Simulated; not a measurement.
# BaTiO3 (P4mm): a series of runs

One crystal, BaTiO3, is run at these levels: PBE; tasks: band structure.

Everything below comes from runs of the program. Logs are shortened: lines on timing, memory, paths and dates and some standing lists are left out, and cuts for length are marked.

**1. The crystal as given**

It takes space group P4mm (No. 99, tetragonal). The conventional cell has a = 4.000 Å, b = 4.000 Å, c = 4.018 Å, α = 90.00°, β = 90.00°, γ = 90.00°. Ba (site symmetry 4mm) is surrounded by 12 O at 2.79 to 2.88 Å. Ti (site symmetry 4mm) is surrounded by 6 O at 1.89 to 2.13 Å. Around O (site symmetry 2mm) lie 2 Ti at 2.00 Å. O (site symmetry 4mm) has 2 Ti at 1.89 to 2.13 Å as nearest neighbours.

**2. Band structure, PBE**

input.yaml

```yaml
crystal:
  lattice:
    - [3.9998, 0.0, 0.0]
    - [0.0, 3.9998, 0.0]
    - [0.0, 0.0, 4.018]
  atoms:
    - { symbol: Ba, position: [0.0, 0.0, 0.0] }
    - { symbol: Ti, position: [0.5, 0.5, 0.49] }
    - { symbol: O, position: [0.0, 0.5, 0.517] }
    - { symbol: O, position: [0.5, 0.0, 0.517] }
    - { symbol: O, position: [0.5, 0.5, 0.019] }
hamiltonian:
  xc: pbe
  pseudopotentials: { kind: paw }
kpoints:
  mp_grid: { grid: [7, 7, 7] }
  band_path:
    path:
      - [[0.0, 0.0, 0.0], [0.0, 0.5, 0.0], [0.5, 0.5, 0.0], [0.0, 0.0, 0.0], [0.0, 0.0, 0.5], [0.0, 0.5, 0.5], [0.5, 0.5, 0.5], [0.0, 0.0, 0.5]]
      - [[0.0, 0.5, 0.0], [0.0, 0.5, 0.5]]
      - [[0.5, 0.5, 0.0], [0.5, 0.5, 0.5]]
    npoints: 14
scf:
  occupations: { method: fermi_dirac, width: 0.05 }
  n_extra_bands: 12
output:
  forces: true
  stress: true
  eigenvalues: true
  fatbands: true
  write_density: true
  write_potential: true
  elf: true
  volumetric_format: npy
```

Potentials or basis: built-in PAW.

Launch:

```bash
dft run input.yaml --threads 2 --pin off --max-ram 5632MiB --backend cpu --events-out ev --progress --plain --runs-dir out
```

Output:

```text
Warning: RAYON_NUM_THREADS=2 ignored (pool sized by the plan → 2); use --threads N
scf.n_extra_bands = 12 over 20 filled bands (N_el = 40.0): the run solves 32 bands
Engine: dft, aarch64-unknown-linux-gnu
Pseudopotentials: kind: paw
Pseudopotential: Ba, paw, valence charge 10, recommended cutoff 420 eV (normal), Ba.paw
Pseudopotential: Ti, paw, valence charge 12, recommended cutoff 420 eV (normal), Ti.paw
Pseudopotential: O, paw, valence charge 6, recommended cutoff 420 eV (normal), O.paw
Functional definition: PBE
  parameter kappa = 0.804
  parameter beta = 0.06672455060314922
  exchange = pbe_x(kappa = kappa, mu = beta*pi^2/3)
  correlation = pbe_c(beta = beta)
Crystal: 5 atoms, lattice volume = 64.282 Å³
Basis set: ecut = 420 eV, 1237 PW (Γ), exchange–correlation on 54×54×54 points (8 copies of the dense FFT grid, shifted against one another)
Bands: 32, of which v1, the nominal top of the filled ones, is band 20 counted from 1 (19 counted from 0)
Symmetry: 8 space group operations
Space group: P4mm (ITA 99), of the structure as read, at distance tolerance 4.0e-5 Å
k-points: 40 of 343 (time reversal used)
Non-local potential: Ba, projectors of the file, l = 0: 3, l = 1: 2, l = 2: 2, l = 3: 2
Non-local potential: Ti, projectors of the file, l = 0: 3, l = 1: 2, l = 2: 3, l = 3: 1
Non-local potential: O, projectors of the file, l = 0: 2, l = 1: 2, l = 2: 1
PAW form: soft (Blöchl's): semilocal exchange-correlation on the pseudo side does not see the compensation charge
PAW one-centre angular grid: Ba, 194 points (default); XC on 64 Gauss nodes
PAW one-centre angular grid: Ti, 590 points (default); XC on 64 Gauss nodes
PAW one-centre angular grid: O, 110 points (default); XC on 64 Gauss nodes
Initial density: superposition of atomic densities (neutral atoms: chi_scale 0, normalization atom), corrected by the library's trained network
Initial wavefunctions: pseudopotential atomic-orbital guess
Functional: x = pbe(κ = 0.804, μ = 0.2195149727645171), c = pbe(β = 0.06672455060314922)
SCF iter   1: F=—  HF=-10159.577897 eV  |F-HF|=—  |Δ(HF+E_count)|=         —  Δρ=1.66e-3  dr2=1.19e-3  ethr=1.77e-3  ⟨swp⟩=6.5  Hψ=6704  notcnv=0  defer=44
preconditioner: auto → Resta (q_TF=auto, 2.521 Å⁻¹)  ε∞=4.2  [insulator: Δε(μ)=1.913 eV  Ē_g=14.662 eV  σ=0.050 eV  W_gap=1.00  n_scr=18 (ndim 8)  ℏωp=26.2 eV  f_vac=0.000  D(μ)=0.00/eV (n_scr^D=0)  ε∞_Penn≈4.2]
SCF iter   2: F=—  HF=-10159.578382 eV  |F-HF|=—  |Δ(HF+E_count)|=   4.86e-4  Δρ=8.74e-4  dr2=3.41e-4  ethr=2.98e-6  ⟨swp⟩=2.1  Hψ=2275  notcnv=0  defer=112
SCF iter   3: F=—  HF=-10159.578496 eV  |F-HF|=—  |Δ(HF+E_count)|=   1.14e-4  Δρ=2.76e-4  dr2=4.24e-5  ethr=8.52e-7  ⟨swp⟩=2.9  Hψ=1687  notcnv=0  defer=112
SCF iter   4: F=—  HF=-10159.577784 eV  |F-HF|=—  |Δ(HF+E_count)|=   7.12e-4  Δρ=8.96e-5  dr2=5.17e-6  ethr=1.06e-7  ⟨swp⟩=2.1  Hψ=1631  notcnv=0  defer=112
SCF iter   5: F=—  HF=-10159.577783 eV  |F-HF|=—  |Δ(HF+E_count)|=   9.06e-7  Δρ=1.74e-5  dr2=1.45e-7  ethr=1.29e-8  ⟨swp⟩=2.2  Hψ=1596  notcnv=0  defer=112
SCF iter   6: F=-10159.577783 eV  HF=-10159.577784 eV  |F-HF|=1.24e-8  |Δ(HF+E_count)|=   3.58e-8  Δρ=4.31e-6  dr2=2.02e-8  ethr=2.50e-10  ⟨swp⟩=15.1  Hψ=9872  notcnv=0
SCF 1 converged in 6 iterations: F = -10159.577783 eV  dr2 = 2.02e-8
NSCF: frozen V_eff on 129 k-points
SCF converged after 6 iterations
Free energy (F): -10159.577783 eV
Harris-Foulkes:  -10159.577784 eV  (|F-HF|=1.24e-8)
Internal energy: -10159.577783 eV  (E = F + TS)
E sigma→0 (E₀):  -10159.577783 eV
Fermi energy:    11.234105 eV
--- Per-component energies (eV) ---
  E_band       = -141.293242
  E_kinetic    = 970.191395
  E_local      = -2101.877925  (includes V_loc(G=0)·N_el)
  E_nonlocal   = 203.561092
  E_hartree    = 821.013145
  E_xc         = -491.545613
  E_vxc        = -546.243337  (∫ρ·V_xc dr)
  E_paw        = -6744.549354  (= ΣΔE_a)
  E_vpaw       = -308.952664  (= ΣTr[D̂ρ^β])
  E_aug_tail   = 0.007416  (compensation charges beyond the density's cutoff)
  E_ewald      = -2816.377938
  E_smearing   = -0.000000  (= −TS)
  E_closure    = 0.000000  (closes the sum)
  Σ components = -10159.577783   (vs F -10159.577783, Δ=0.00e0)
--- Forces (eV/Å), atoms counted from 1 ---
  atom   1  Ba     0.00000000     0.00000000     0.04208750
  atom   2  Ti    -0.00000000     0.00000000    -0.14841221
  atom   3  O     -0.00000000    -0.00000000    -0.10218416
  atom   4  O     -0.00000000     0.00000000    -0.10218416
  atom   5  O      0.00000000     0.00000000     0.31068668
  max |Σ_I F_I| component: 6.35e-6 eV/Å
--- Stress (GPa, compression-positive) ---
        2.134369       0.000000       0.000000
        0.000000       2.134369       0.000000
        0.000000       0.000000       3.015032
  P = ⅓ Tr σ = 2.4279 GPa (24.279 kbar)
--- Band table (eV; the first three rows and the last of 40) ---
  k-point 0: bands = ["-46.2074", "-22.4594", "-22.4289", "-22.4289", "-14.3771", "-6.5688", "-5.9271", "-5.8692", "0.4303", "0.4303", "0.4323", "8.0017", "8.0140", "8.0140", "9.0601", "9.0601", "9.1492", "10.0356", "10.0502", "10.0502", "12.1382", "12.3491", "12.3491", "14.3309", "14.4271", "15.4077", "15.4734", "17.6870", "18.9168", "18.9168", "18.9290", "21.4123"]
  k-point 1: bands = ["-46.2072", "-22.4688", "-22.4286", "-22.4286", "-14.3554", "-6.5728", "-5.9195", "-5.8633", "0.4600", "0.4600", "0.5130", "7.6627", "7.9562", "7.9562", "8.8583", "8.8583", "8.9891", "9.6051", "9.9609", "9.9609", "12.1614", "12.6824", "12.6824", "14.3301", "14.9232", "15.7635", "15.8408", "18.1725", "18.8651", "19.1278", "19.1278", "21.4095"]
  k-point 2: bands = ["-46.2069", "-22.4899", "-22.4277", "-22.4277", "-14.3059", "-6.6508", "-5.8499", "-5.8204", "0.5287", "0.5287", "0.6923", "6.9293", "7.7766", "7.7766", "8.5486", "8.5486", "8.6694", "8.9003", "9.7821", "9.7821", "12.2147", "13.3417", "13.3417", "14.3301", "15.7577", "16.5819", "16.7758", "18.7213", "19.4287", "19.5953", "19.5953", "21.2935"]
  k-point 39: bands = ["-46.2050", "-22.5009", "-22.4727", "-22.4726", "-14.1229", "-5.7942", "-5.6964", "-5.6626", "-0.2199", "-0.2100", "-0.0997", "5.9662", "6.5809", "6.6056", "7.7365", "7.9105", "7.9292", "10.0865", "10.1149", "10.2074", "14.4090", "14.4173", "14.4276", "17.0731", "17.2971", "17.4317", "17.8834", "18.0854", "20.1935", "20.2150", "20.9986", "21.2995"]
```

bands.tsv:

```text
[... 149 lines left out ...]
7.653093	-57.438958	-33.736535	-33.709028	-33.709028	-25.347690	-16.971372	-16.880211	-16.880211	-11.514060	-11.514060	-11.487981	-5.375617	-4.717737	-4.700435	-3.312837	-3.312837	-3.302131	-1.030342	-1.030342	-0.932564	3.264816	3.264816	3.273210	5.708144	5.906325	5.906325	6.741639	6.912013	9.292118	9.459564	9.818892	9.818892
7.708941	-57.438950	-33.737138	-33.708997	-33.708997	-25.346873	-16.964119	-16.877961	-16.877961	-11.521952	-11.521952	-11.499069	-5.385880	-4.730965	-4.700351	-3.312061	-3.312061	-3.284039	-1.015750	-1.015750	-0.932071	3.274267	3.274267	3.276211	5.708498	5.875247	5.875247	6.741533	6.932330	9.400436	9.453900	9.825651	9.825651
```

It took 20 s on 2 threads of Arm Neoverse V1, shared host; peak memory 0.43 GiB.

What came out:

* Free energy: -10159.5778 eV
* Pressure: 2.4 GPa
* Largest force: 0.311 eV/Å
* Band gap on the k mesh: 1.93 eV, indirect (least direct gap 2.09 eV)
* Band gap along the path: 1.84 eV, indirect (least direct gap 2.09 eV)

Forces in eV/Å, atoms in the order of the input:
```
Ba   0.000  0.000  0.042
Ti   0.000  0.000 -0.148
O    0.000  0.000 -0.102
O    0.000  0.000 -0.102
O    0.000  0.000  0.311
```

Levels at the corners of the path, in eV from the valence-band top:
```
point  band 17  band 18  band 19  band 20  band 21  band 22  band 23  band 24
    Γ    -1.15    -0.27    -0.25    -0.25     1.84     2.05     2.05     4.03
    X    -1.81    -1.70    -0.90    -0.80     2.16     3.53     3.57     4.09
    M    -1.73    -0.93    -0.93    -0.05     3.59     3.59     3.99     4.75
    Γ    -1.15    -0.27    -0.25    -0.25     1.84     2.05     2.05     4.03
    Z    -1.90    -1.89    -0.66    -0.66     1.96     3.59     3.59     4.03
    R    -1.69    -0.87    -0.85    -0.13     3.56     3.61     3.97     4.87
    A    -2.35    -0.08    -0.08     0.00     4.21     4.21     4.21     6.64
    Z    -1.90    -1.89    -0.66    -0.66     1.96     3.59     3.59     4.03
    X    -1.81    -1.70    -0.90    -0.80     2.16     3.53     3.57     4.09
    R    -1.69    -0.87    -0.85    -0.13     3.56     3.61     3.97     4.87
    M    -1.73    -0.93    -0.93    -0.05     3.59     3.59     3.99     4.75
    A    -2.35    -0.08    -0.08     0.00     4.21     4.21     4.21     6.64
```

Caveat: the k mesh misses the band edges, so the gap on the mesh is wider than the one along the path; the pressure holds a Pulay correction of +0.5 GPa for the finite cutoff; spin-orbit coupling is left out, which moves the levels of the heavy elements.

**3. Band structure, PBE, spin-orbit coupling, no magnetisation**

input.yaml: that of step 2 with these lines changed.

```diff
@@ -13,3 +13,6 @@
   xc: pbe
-  pseudopotentials: { kind: paw }
+  pseudopotentials: { kind: paw_fr }
+magnetization:
+  noncollinear: true
+  spin_orbit: true
 kpoints:
@@ -29,6 +32,2 @@
   eigenvalues: true
-  fatbands: true
-  write_density: true
-  write_potential: true
-  elf: true
-  volumetric_format: npy
+  fatbands: false
```

Potentials or basis: built-in PAW.

Launch:

```bash
dft run input.yaml --threads 2 --pin off --max-ram 5632MiB --backend cpu --events-out ev --progress --plain --runs-dir out
```

Run time: 68 s. Hardware: 2 threads of Arm Neoverse V1, shared host; peak memory 0.74 GiB.

The run converged. Its results:

| Quantity | Value |
| --- | --- |
| Free energy | -10164.4123 eV |
| Pressure | 2.4 GPa |
| Largest force | 0.310 eV/Å |
| Band gap on the k mesh | 1.93 eV, indirect (least direct gap 2.04 eV) |
| Band gap along the path | 1.84 eV, indirect (least direct gap 2.04 eV) |

Forces in eV/Å, atoms in the order of the input:
```
Ba   0.000  0.000  0.042
Ti   0.000  0.000 -0.148
O    0.000  0.000 -0.102
O    0.000  0.000 -0.102
O    0.000  0.000  0.310
```

Stress tensor (GPa, compression positive):
```
2.13 0.00 0.00
0.00 2.13 0.00
0.00 0.00 3.02
```

Levels at the corners of the path, in eV from the valence-band top:
```csv
point,band 36,band 37,band 38,band 39,band 40,band 41,band 42,band 43,band 44,band 45
Γ,-0.34,-0.21,-0.21,-0.21,-0.21,1.84,1.84,2.04,2.04,2.06
X,-1.68,-0.91,-0.91,-0.80,-0.80,2.16,2.16,3.53,3.53,3.57
M,-1.00,-0.86,-0.86,-0.05,-0.05,3.58,3.58,3.60,3.60,3.99
Γ,-0.34,-0.21,-0.21,-0.21,-0.21,1.84,1.84,2.04,2.04,2.06
Z,-1.86,-0.68,-0.68,-0.65,-0.65,1.96,1.96,3.58,3.58,3.60
R,-0.93,-0.79,-0.79,-0.13,-0.13,3.56,3.56,3.61,3.61,3.97
A,-0.09,-0.08,-0.08,0.00,0.00,4.20,4.20,4.20,4.20,4.22
Z,-1.86,-0.68,-0.68,-0.65,-0.65,1.96,1.96,3.58,3.58,3.60
X,-1.68,-0.91,-0.91,-0.80,-0.80,2.16,2.16,3.53,3.53,3.57
R,-0.93,-0.79,-0.79,-0.13,-0.13,3.56,3.56,3.61,3.61,3.97
M,-1.00,-0.86,-0.86,-0.05,-0.05,3.58,3.58,3.60,3.60,3.99
A,-0.09,-0.08,-0.08,0.00,0.00,4.20,4.20,4.20,4.20,4.22
```

Caveat: the k mesh misses the band edges, so the gap on the mesh is wider than the one along the path; the pressure holds a Pulay correction of +0.5 GPa for the finite cutoff.
